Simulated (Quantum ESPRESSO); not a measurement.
# FeI2 (P-3m1) in Quantum ESPRESSO: reference runs

Reference runs on FeI2: the cell as given.

Everything below comes from runs of Quantum ESPRESSO 7.5. Logs are shortened: lines on timing, memory, paths and dates and some standing lists are left out, and cuts for length are marked.

## 1. The structure

The structure is trigonal, space group P-3m1 (No. 164). The conventional cell has a = 4.040 Å, b = 4.040 Å, c = 6.750 Å, α = 90.00°, β = 90.00°, γ = 120.00°. I (site symmetry 3m) has 3 Fe at 2.88 Å as nearest neighbours. Fe (site symmetry -3m) is surrounded by 6 I at 2.88 Å.

## 2. Single point, PBEsol, collinear spin, ferromagnetic start

pw.in reads:

```
&CONTROL
  calculation = 'scf'
  prefix = 'pwscf'
  outdir = './tmp'
  pseudo_dir = './pseudo'
  tprnfor = .true.
  tstress = .true.
  disk_io = 'low'
/
&SYSTEM
  ibrav = 0
  celldm(1) = 8
  nat = 3
  ntyp = 2
  ecutwfc = 56
  ecutrho = 448
  nbnd = 25
  occupations = 'smearing'
  smearing = 'fd'
  degauss = 0.00367493
  nspin = 2
  starting_magnetization(1) = 0
  starting_magnetization(2) = 0.1875
/
&ELECTRONS
  conv_thr = 6d-10
  electron_maxstep = 120
  mixing_beta = 0.3
/
ATOMIC_SPECIES
I    126.9045 i_pbesol_v1.uspp.F.UPF
Fe    55.8450 fe_pbesol_v1.5.uspp.F.UPF
CELL_PARAMETERS alat
  0.9543116929360   0.0000000000000   0.0000000000000
 -0.4771558464680   0.8264581692137   0.0000000000000
  0.0000000000000   0.0000000000000   1.5944564176530
ATOMIC_POSITIONS crystal
I      0.6666666667    0.3333333333    0.7500000000
I      0.3333333333    0.6666666667    0.2500000000
Fe     0.0000000000    0.0000000000    0.0000000000
K_POINTS automatic
8 8 4 0 0 0
```

pp_density.in reads:

```
&INPUTPP
  prefix = 'pwscf'
  outdir = './tmp'
  filplot = 'density.dat'
  plot_num = 0
/
&PLOT
  nfile = 1
  filepp(1) = 'density.dat'
  iflag = 3
  output_format = 6
  fileout = 'density.cube'
/
```

pp_potential.in reads:

```
&INPUTPP
  prefix = 'pwscf'
  outdir = './tmp'
  filplot = 'potential.dat'
  plot_num = 11
/
&PLOT
  nfile = 1
  filepp(1) = 'potential.dat'
  iflag = 3
  output_format = 6
  fileout = 'potential.cube'
/
```

pp_spin.in reads:

```
&INPUTPP
  prefix = 'pwscf'
  outdir = './tmp'
  filplot = 'spin.dat'
  plot_num = 6
/
&PLOT
  nfile = 1
  filepp(1) = 'spin.dat'
  iflag = 3
  output_format = 6
  fileout = 'spin.cube'
/
```

Potentials or basis: GBRV 1.5 PBEsol.

Command:

```console
$ OMP_NUM_THREADS=1 mpirun -n 2 pw.x -nk 2 -in pw.in > pw.out
$ OMP_NUM_THREADS=1 mpirun -n 1 pp.x -in pp_density.in > pp_density.out
$ OMP_NUM_THREADS=1 mpirun -n 1 pp.x -in pp_potential.in > pp_potential.out
$ OMP_NUM_THREADS=1 mpirun -n 1 pp.x -in pp_spin.in > pp_spin.out
```

pw.out:

```text
This program is part of the open-source Quantum ESPRESSO suite
     for quantum simulation of materials; please cite
[... 6 lines left out ...]
     using ibrav=0 with symmetry is DISCOURAGED, use correct ibrav instead

     K-points division:     npool     =       2
     Subspace diagonalization in iterative solution of the eigenvalue problem:
     a serial algorithm will be used

     G-vector sticks info
     --------------------
     sticks:   dense  smooth     PW     G-vecs:    dense   smooth      PW
     Sum        1801     913    253               103141    36505    5697

     Using Slab Decomposition

     bravais-lattice index     =            0
     lattice parameter (alat)  =       8.0000  a.u.
     unit-cell volume          =     643.8634 (a.u.)^3
     number of atoms/cell      =            3
     number of atomic types    =            2
     number of electrons       =        30.00
     number of Kohn-Sham states=           25
     kinetic-energy cutoff     =      56.0000  Ry
     charge density cutoff     =     448.0000  Ry
     scf convergence threshold =      6.0E-10
     mixing beta               =       0.3000
     number of iterations used =            8  plain     mixing
     Exchange-correlation= SLA  PW   PSX  PSC
                           (   1   4  10   8   0   0   0)

     celldm(1)=   8.000000  celldm(2)=   0.000000  celldm(3)=   0.000000
     celldm(4)=   0.000000  celldm(5)=   0.000000  celldm(6)=   0.000000

     crystal axes: (cart. coord. in units of alat)
               a(1) = (   0.954312   0.000000   0.000000 )
               a(2) = (  -0.477156   0.826458   0.000000 )
               a(3) = (   0.000000   0.000000   1.594456 )

     reciprocal axes: (cart. coord. in units 2 pi/alat)
               b(1) = (  1.047876  0.604991 -0.000000 )
               b(2) = (  0.000000  1.209983  0.000000 )
               b(3) = (  0.000000 -0.000000  0.627173 )

     PseudoPot. # 1 for I  read from file:
     i_pbesol_v1.uspp.F.UPF
     Pseudo is Ultrasoft + core correction, Zval =  7.0
     Generated by new atomic code, or converted to UPF format
     Using radial grid of  893 points,  6 beta functions with:
                l(1) =   0
                l(2) =   0
                l(3) =   1
                l(4) =   1
                l(5) =   2
                l(6) =   2
     Q(r) pseudized with  8 coefficients,  rinner =    1.500   1.500   1.500
                                                       1.500   1.500

     PseudoPot. # 2 for Fe read from file:
     fe_pbesol_v1.5.uspp.F.UPF
     Pseudo is Ultrasoft + core correction, Zval = 16.0
     Generated by new atomic code, or converted to UPF format
     Using radial grid of  861 points,  6 beta functions with:
                l(1) =   0
                l(2) =   0
                l(3) =   1
                l(4) =   1
                l(5) =   2
                l(6) =   2
     Q(r) pseudized with  8 coefficients,  rinner =    1.000   1.000   1.000
                                                       1.000   1.000

     atomic species   valence    mass     pseudopotential
     I                 7.00   126.90450     I ( 1.00)
     Fe               16.00    55.84500     Fe( 1.00)

     Starting magnetic structure
     atomic species   magnetization
     I               0.000
     Fe              0.188

     12 Sym. Ops., with inversion, found

   Cartesian axes

     site n.     atom                  positions (alat units)
         1        I      tau(   1) = (   0.4771558   0.2754861   1.1958423  )
         2        I      tau(   2) = (  -0.0000000   0.5509721   0.3986141  )
         3        Fe     tau(   3) = (   0.0000000   0.0000000   0.0000000  )

     number of k points=    35  Fermi-Dirac smearing, width (Ry)=  0.0037
                       cart. coord. in units 2pi/alat
        k(    1) = (   0.0000000   0.0000000   0.0000000), wk =   0.0039062
        k(    2) = (   0.0000000   0.0000000   0.1567932), wk =   0.0078125
        k(    3) = (   0.0000000   0.0000000  -0.3135865), wk =   0.0039062
        k(    4) = (   0.0000000   0.1512478   0.0000000), wk =   0.0234375
        k(    5) = (   0.0000000   0.1512478   0.1567932), wk =   0.0234375
        k(    6) = (   0.0000000   0.1512478  -0.3135865), wk =   0.0234375
[... 27 lines left out ...]
        k(   34) = (  -0.1309845   0.3781196  -0.1567932), wk =   0.0468750
        k(   35) = (  -0.1309845   0.5293674  -0.1567932), wk =   0.0468750

     Dense  grid:   103141 G-vectors     FFT dimensions: (  54,  54,  90)

     Smooth grid:    36505 G-vectors     FFT dimensions: (  40,  40,  64)

     Check: negative core charge=   -0.000007
     Generating pointlists ...
     new r_m :   0.2805 (alat units)  2.2442 (a.u.) for type    1
     new r_m :   0.2805 (alat units)  2.2442 (a.u.) for type    2

     Initial potential from superposition of free atoms

     starting charge      28.9998, renormalised to      30.0000
     Starting wfcs are   21 randomized atomic wfcs +    4 random wfcs

     Self-consistent Calculation

     iteration #  1     ecut=    56.00 Ry     beta= 0.30
     Davidson diagonalization with overlap
     ethr =  1.00E-02,  avg # of iterations =  5.7

     total energy              =    -380.10251655 Ry
     estimated scf accuracy    <       0.93450147 Ry

     total magnetization       =     2.50 Bohr mag/cell
     absolute magnetization    =     2.51 Bohr mag/cell
[... 158 lines left out ...]
     total magnetization       =     4.00 Bohr mag/cell
     absolute magnetization    =     4.02 Bohr mag/cell

     iteration # 18     ecut=    56.00 Ry     beta= 0.30
     Davidson diagonalization with overlap
     ethr =  4.59E-12,  avg # of iterations =  2.1

     Magnetic moment per site  (integrated on atomic sphere of radius R)
     atom   1 (R=0.281)  charge=  4.5156  magn=  0.1573
     atom   2 (R=0.281)  charge=  4.5156  magn=  0.1573
     atom   3 (R=0.281)  charge= 14.6758  magn=  3.4837

     End of self-consistent calculation

 ------ SPIN UP ------------

          k = 0.0000 0.0000 0.0000 (  4537 PWs)   bands (ev):

   -83.5414 -49.7336 -49.7022 -49.7022  -7.8625  -7.0606   0.3626   1.7489
     1.7489   2.6263   2.6263   2.6376   4.5113   4.5968   4.5968   5.1588
     5.1588   8.2208   9.5395  11.6669  11.6669  13.1577  14.2786  14.2786
    14.6406

          k = 0.0000 0.0000 0.1568 (  4542 PWs)   bands (ev):

   -83.5414 -49.7336 -49.7022 -49.7022  -7.7778  -7.1794   0.7043   1.7553
     1.7553   2.6259   2.6259   2.6439   3.7510   4.5145   4.5145   5.2500
     5.2500   8.9236   9.6258  11.5476  11.5476  12.9127  13.8426  13.8426
    13.8506
[... 64 lines left out ...]
          k = 0.0000 0.4537-0.3136 (  4564 PWs)   bands (ev):

   -83.5414 -49.7335 -49.7029 -49.7024  -7.0616  -6.9687   0.6694   1.1155
     1.7984   1.9405   2.5328   2.6286   2.8076   3.4191   3.6440   4.5300
     4.8321   8.1514   9.9204  10.8610  11.5414  12.6141  14.5581  14.9283
    15.5551

          k = 0.0000-0.6050 0.0000 (  4566 PWs)   bands (ev):

   -83.5414 -49.7334 -49.7031 -49.7024  -7.0068  -6.8367   0.4507   1.5723
     1.7832   1.8289   2.3974   2.5002   2.7211   2.8918   3.1818   4.4943
     5.1367   8.2786   9.9387  10.5619  11.6177  12.6095  14.2888  14.4974
    15.9551

          k = 0.0000-0.6050 0.1568 (  4564 PWs)   bands (ev):

   -83.5414 -49.7334 -49.7031 -49.7024  -6.9809  -6.8604   0.4039   1.2674
     1.8025   1.8046   2.4782   2.7198   2.7594   2.9839   3.2971   4.6901
     4.9739   7.9407   9.8667  11.0627  11.3635  12.0373  13.6381  15.8148
    16.6806

          k = 0.0000-0.6050-0.3136 (  4580 PWs)   bands (ev):

   -83.5414 -49.7334 -49.7031 -49.7024  -6.9221  -6.9171   0.3677   1.0674
     1.7821   1.7848   2.4819   2.7188   2.8423   3.3391   3.4297   4.7589
     4.7955   7.8903   9.6155  10.5076  11.3321  12.6062  14.3682  14.9932
    15.4247

          k = 0.1310 0.2269 0.0000 (  4553 PWs)   bands (ev):

   -83.5414 -49.7335 -49.7026 -49.7023  -7.5906  -6.9391   0.7779   1.6059
     1.7756   2.2257   2.4316   2.6454   3.3117   3.4605   4.3392   4.7698
     5.0310   9.4137  10.5945  11.0426  11.8604  12.4279  12.4435  14.2306
    14.3211
[... 113 lines left out ...]
          k = 0.0000 0.4537-0.1568 (  4556 PWs)   bands (ev):

   -83.5414 -49.7335 -49.7029 -49.7024  -7.1351  -6.8928   0.8174   1.2542
     1.8271   1.8602   2.4410   2.6146   2.6931   2.9422   3.4952   4.9339
     5.0394   8.4105   9.9307  10.9006  11.4187  12.0582  14.1535  15.2012
    16.0686

          k =-0.1310 0.3781-0.1568 (  4556 PWs)   bands (ev):

   -83.5414 -49.7335 -49.7028 -49.7024  -7.2400  -6.9137   1.1389   1.2491
     1.7434   1.9435   2.2803   2.7258   2.7933   3.0535   3.5816   4.6686
     4.9460   9.0749  10.2548  11.4015  11.5766  12.1838  13.2431  14.3431
    15.0079

          k =-0.1310 0.5294-0.1568 (  4563 PWs)   bands (ev):

   -83.5414 -49.7334 -49.7030 -49.7025  -6.9908  -6.8542   0.6261   1.2978
     1.7791   1.8736   2.2845   2.4972   2.7728   2.9211   3.3027   4.5888
     4.8720   8.4396  10.3277  11.2339  11.2883  11.8914  14.2424  15.1192
    15.3956

 ------ SPIN DOWN ----------

          k = 0.0000 0.0000 0.0000 (  4537 PWs)   bands (ev):

   -79.4805 -45.7596 -45.7596 -45.7453  -7.6942  -6.9054   0.7308   3.5602
     3.5602   4.6784   4.7760   4.7760   5.6164   5.6164   5.8664   7.0149
     7.0149   8.7081   9.7285  12.1051  12.1051  13.6639  14.6924  14.6924
    15.1467

          k = 0.0000 0.0000 0.1568 (  4542 PWs)   bands (ev):

   -79.4805 -45.7596 -45.7596 -45.7453  -7.6098  -7.0229   1.1124   3.5947
     3.5947   3.8567   4.7027   4.7027   5.6149   5.6149   5.9152   7.0805
     7.0805   9.4255   9.8524  11.9917  11.9917  13.2905  14.2125  14.2218
    14.2218
[... 64 lines left out ...]
          k = 0.0000 0.4537-0.3136 (  4564 PWs)   bands (ev):

   -79.4804 -45.7606 -45.7599 -45.7452  -6.8991  -6.8029   1.0381   1.4727
     3.1530   3.3767   3.4900   3.7074   5.4853   5.9916   6.1863   6.8406
     6.9107   8.8136  10.1417  11.1849  12.0474  13.1185  14.8319  15.2846
    15.8453

          k = 0.0000-0.6050 0.0000 (  4566 PWs)   bands (ev):

   -79.4804 -45.7608 -45.7599 -45.7451  -6.8501  -6.6638   0.8248   1.7447
     2.5782   3.1310   3.3694   3.5178   5.4710   5.9935   6.1449   6.8773
     7.0537   9.0749  10.1753  11.0029  12.0243  12.9548  14.5957  14.6270
    16.2848

          k = 0.0000-0.6050 0.1568 (  4564 PWs)   bands (ev):

   -79.4804 -45.7608 -45.7599 -45.7451  -6.8221  -6.6900   0.7613   1.4711
     2.8500   3.3357   3.3929   3.5739   5.4652   5.9933   6.1455   6.9433
     7.0235   8.6105  10.1611  11.3978  11.8131  12.4730  13.9002  16.1206
    16.8216

          k = 0.0000-0.6050-0.3136 (  4580 PWs)   bands (ev):

   -79.4804 -45.7608 -45.7599 -45.7451  -6.7609  -6.7495   0.7282   1.2378
     3.1894   3.3135   3.5231   3.6195   5.4526   5.9931   6.1461   6.8387
     7.1241   8.5732   9.7888  10.7858  11.8996  13.0922  14.6434  15.3848
    15.7110

          k = 0.1310 0.2269 0.0000 (  4553 PWs)   bands (ev):

   -79.4804 -45.7601 -45.7598 -45.7453  -7.4249  -6.7786   1.1387   2.7130
     2.9508   3.4139   4.0262   4.3218   5.7131   5.8708   6.0780   6.7817
     6.9777  10.0812  10.9621  11.3120  12.3030  12.7099  12.7969  14.5298
    14.6338
[... 113 lines left out ...]
          k = 0.0000 0.4537-0.1568 (  4556 PWs)   bands (ev):

   -79.4804 -45.7606 -45.7599 -45.7452  -6.9757  -6.7232   1.2018   1.5335
     2.7358   3.4384   3.5118   3.5376   5.4982   5.9833   6.1532   6.9731
     7.1396   9.0073  10.3280  11.2179  11.8552  12.5148  14.3443  15.4096
    16.3290

          k =-0.1310 0.3781-0.1568 (  4556 PWs)   bands (ev):

   -79.4804 -45.7604 -45.7599 -45.7452  -7.0779  -6.7474   1.4973   1.7260
     2.7275   3.1480   3.4778   3.7181   5.7144   5.9265   6.1524   6.7497
     7.0406   9.7580  10.6109  11.7623  11.9317  12.5802  13.4628  14.5921
    15.3012

          k =-0.1310 0.5294-0.1568 (  4563 PWs)   bands (ev):

   -79.4804 -45.7607 -45.7600 -45.7451  -6.8322  -6.6834   0.9933   1.5322
     2.7633   3.0785   3.1962   3.4418   5.6818   5.9845   6.1243   6.7671
     7.0853   9.0879  10.6642  11.5818  11.6738  12.2649  14.4899  15.3961
    15.7457

     the Fermi energy is     5.8273 ev

!    total energy              =    -380.45823270 Ry
     estimated scf accuracy    <          5.4E-10 Ry
     smearing contrib. (-TS)   =      -0.00203490 Ry
     internal energy E=F+TS    =    -380.45619780 Ry

     The total energy is F=E-TS. E is the sum of the following terms:
     one-electron contribution =    -255.00924811 Ry
     hartree contribution      =     136.51729496 Ry
     xc contribution           =    -124.62416652 Ry
     ewald contribution        =    -137.34007813 Ry

     total magnetization       =     4.00 Bohr mag/cell
     absolute magnetization    =     4.02 Bohr mag/cell

     convergence has been achieved in  18 iterations

     Forces acting on atoms (cartesian axes, Ry/au):

     atom    1 type  1   force =     0.00000000    0.00000000    0.02931249
     atom    2 type  1   force =     0.00000000    0.00000000   -0.02931249
     atom    3 type  2   force =     0.00000000    0.00000000    0.00000000

     Total force =     0.041454     Total SCF correction =     0.000011

     Computing stress (Cartesian axis) and pressure

          total   stress  (Ry/bohr**3)                   (kbar)     P=      -37.25
  -0.00025220   0.00000000   0.00000000          -37.10        0.00        0.00
   0.00000000  -0.00025220   0.00000000            0.00      -37.10        0.00
  -0.00000000  -0.00000000  -0.00025532           -0.00       -0.00      -37.56

=------------------------------------------------------------------------------=
   JOB DONE.
=------------------------------------------------------------------------------=
```

It took 2 min on 2 MPI ranks of Arm Neoverse V2, shared host; peak memory 0.66 GiB.

Results:

| Property | Result |
| --- | --- |
| Free energy | -5176.3980 eV |
| Pressure | -3.7 GPa |
| Largest force | 0.754 eV/Å |
| Band gap on the k mesh | none (metal or under the smearing width) |
| Net moment | 4.00 μB per cell |
| Absolute moment | 4.02 μB per cell |
| Site moments | I +0.16; Fe +3.48 μB |
| Valence electrons inside the program's atomic spheres | I 4.52; Fe 14.68 |

Forces in eV/Å, atoms in the order of the input:
```
I    0.000  0.000  0.754
I    0.000  0.000 -0.754
Fe   0.000  0.000  0.000
```

Caveat: the cell's inner coordinates are idealised or old, which leaves forces on the atoms; this functional lacks dispersion, which binds the layers, so the pressure and a relaxed spacing across them are unreliable; semilocal functionals often make such compounds metallic where correlation or magnetic order opens a gap, which also shifts bond lengths. Spin-orbit coupling is left out, which matters for the levels of I.
